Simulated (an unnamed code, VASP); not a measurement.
# TaN: VASP and the unnamed code over several settings

```
Ta N
1.0
     2.92177    0.00000    0.00000
    -1.46088    2.53033    0.00000
     0.00000    0.00000    5.91652
Ta N
2 2
Direct
  0.00000 0.00000 0.50000
  0.00000 0.00000 0.00000
  0.33333 0.66667 0.25000
  0.66667 0.33333 0.75000
```

The cell comes from a database or a generator and needn't be the stable form of this composition.

Single points on this cell with VASP 6.6.1 and the unnamed code. Each row is one pair of runs. Alike in all rows: spin: off; smearing: fermi-dirac, width 0.05 eV; VASP's potentials, cutoff: VASP PAW PBE potentials, release 64 (Ta_pv, N), 520 eV; the unnamed code's potentials, cutoff: unnamed-code PAW, 420 eV.

```tsv
level	k mesh	gap on the k mesh at the Fermi level (eV), VASP	gap on the k mesh at the Fermi level (eV), the unnamed code	pressure (GPa), VASP	pressure (GPa), the unnamed code	largest component of the traceless stress (GPa), VASP	largest component of the traceless stress (GPa), the unnamed code
PBE	10 × 10 × 5	none	none	-0.4	-1.0	0.14	0.09
PBEsol	7 × 7 × 4	none	none	-9.7	-10.4	0.82	0.76
PBEsol+U (Ta d U = 2 eV)	7 × 7 × 4	none	none	-3.6	-8.8	1.65	1.00
PBEsol+U (Ta d U = 3 eV)	7 × 7 × 4	none	none	-0.5	-7.9	2.11	1.14
PBEsol+U (Ta d U = 4 eV)	7 × 7 × 4	none	none	2.7	-6.9	2.58	1.29
PBEsol+U (Ta d U = 5 eV)	7 × 7 × 4	none	none	6.0	-5.9	3.07	1.45
PBEsol+U (Ta d U = 6 eV)	7 × 7 × 4	none	none	9.4	-4.8	3.57	1.63
PBEsol+U (Ta d U = 8 eV)	7 × 7 × 4	none	none	16.5	-2.4	4.61	2.09
```

Pressure (GPa): the two programs differ by at most 18.88; largest component of the traceless stress (GPa): the two programs differ by at most 2.518.

A gap of «none» marks a metal or a gap that the smearing closes.

Caveats: U without spin polarisation on a metal has little footing (some rows); the PAW data sets were made with another functional, which shifts forces and pressure a little (VASP); the pressure holds a Pulay correction of +0.4 GPa for the finite cutoff (unnamed code); the pressure holds a Pulay correction of +0.5 GPa for the finite cutoff (unnamed code); the PAW data sets come from PBE, with cores solved anew for the run's functional, which leaves a small shift of forces and pressure (unnamed code).

Wall times: PBEsol single point in the unnamed code, 0.93 s on 2 threads; PBE single point in the unnamed code, 0.94 s on 2 threads; PBEsol+U single point in the unnamed code (6 runs), 1.4 to 1.6 s each on 2 threads. They ran on various AMD EPYC, Arm Neoverse and Intel Xeon processors. The hosts were shared, and the unnamed code was a development build.
